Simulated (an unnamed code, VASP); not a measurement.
GaAs in VASP and in the unnamed code

INCAR

```
ALGO     = Normal         # electronic algorithm
EDIFF    = 1E-7           # SCF threshold, eV
EDIFFG   = -0.02          # ionic threshold
ENCUT    = 980            # plane-wave cutoff, eV
GGA      = PE             # functional
IBRION   = 2              # ionic algorithm
ISIF     = 3              # what is computed and relaxed
ISMEAR   = -1             # smearing method
LASPH    = T              # aspherical terms in the spheres
LCHARG   = F              # write CHGCAR
LREAL    = F              # projectors in reciprocal space
LWAVE    = F              # write WAVECAR
NELM     = 80             # most SCF steps
NSW      = 40             # ionic steps
PREC     = Accurate       # precision mode
SIGMA    = 0.05           # smearing width, eV
```

KPOINTS

```
k-points
0
Gamma
  8 8 4
```

Contents of POSCAR:

```
GaAs
1.0
    3.9935904432      0.0000000000      0.0000000000
   -1.9967952216      3.4585507761      0.0000000000
    0.0000000000      0.0000000000      6.5861091900
As Ga
2 2
Direct
    0.6666666667      0.3333333333      0.8740159000
    0.3333333333      0.6666666667      0.3740159000
    0.6666666667      0.3333333333      0.4999841000
    0.3333333333      0.6666666667      0.9999841000
```

Contents of input.yaml:

```yaml
crystal:
  lattice:
    - [3.9935904432, 0.0, 0.0]
    - [-1.9967952216, 3.4585507761, 0.0]
    - [0.0, 0.0, 6.58610919]
  atoms:
    - { symbol: As, position: [0.6666666667, 0.3333333333, 0.8740159] }
    - { symbol: As, position: [0.3333333333, 0.6666666667, 0.3740159] }
    - { symbol: Ga, position: [0.6666666667, 0.3333333333, 0.4999841] }
    - { symbol: Ga, position: [0.3333333333, 0.6666666667, 0.9999841] }
hamiltonian:
  xc: pbe
  pseudopotentials: { kind: paw }
kpoints:
  mp_grid: { grid: [8, 8, 4] }
scf:
  occupations: { method: fermi_dirac, width: 0.05 }
output:
  forces: true
  stress: true
  write_density: true
  write_potential: true
  elf: true
  volumetric_format: npy
relax:
  f_tol: 0.01
  max_steps: 40
  cell: { stress_tol: 0.05 }
```

Measurements of this composition are mostly on another form, of space group No. 216.

Alike in both runs: task relaxation of cell and atoms; functional PBE; k mesh 8 × 8 × 4; occupations fermi-dirac, width 0.05 eV; no spin polarisation.

|  | VASP | unnamed code |
| --- | --- | --- |
| version | VASP 6.6.1 | unnamed code |
| potentials or method | VASP PAW PBE potentials, release 64 (As, Ga_h) | unnamed-code PAW |
| plane-wave cutoff (eV) | 980 | 420 |
| valence electrons in the cell | 36 | 56 |

|  | VASP | unnamed code | unnamed code less VASP |
| --- | --- | --- | --- |
| gap on the k mesh at the Fermi level, each at its own relaxed structure (eV) | 0.16 | 0.18 | +0.018 |
| relaxed volume (Å³/atom) | 23.75 | 23.69 | -0.066 |
| relaxed cell length with the largest relative difference (Å) | 6.680 | 6.672 | -0.0072 |
| energy change over the relaxation (meV/atom) | -9 | -8 | +0.9 |

The two sets of potentials don't hold the same shells in valence.

Caveats: the plane-wave basis is chosen anew once the cell has moved, so the energies of steps on either side of that aren't comparable (unnamed code). PBE gaps usually lie below the measured ones, often by a third to a half.

How long it took:

|  | VASP | unnamed code |
| --- | --- | --- |
| wall time | not given | 35 s |
| run on | 1 core | 2 threads |
| processor | AMD EPYC 7R43 (Zen 3) | Intel Xeon at 2.5 GHz (Skylake/Cascade Lake) |
| launch command | `mpirun -np 1 vasp_std > vasp.out` | `dft run input.yaml --threads 2 --pin off --max-ram 5632MiB --backend cpu --events-out ev --progress --plain --runs-dir out` |

Each time is that of a single run on a host shared with other jobs, which can slow it. The unnamed code's time covers its whole relaxation, of 4 steps. The unnamed code was a development build. These times show the scale of the cost.
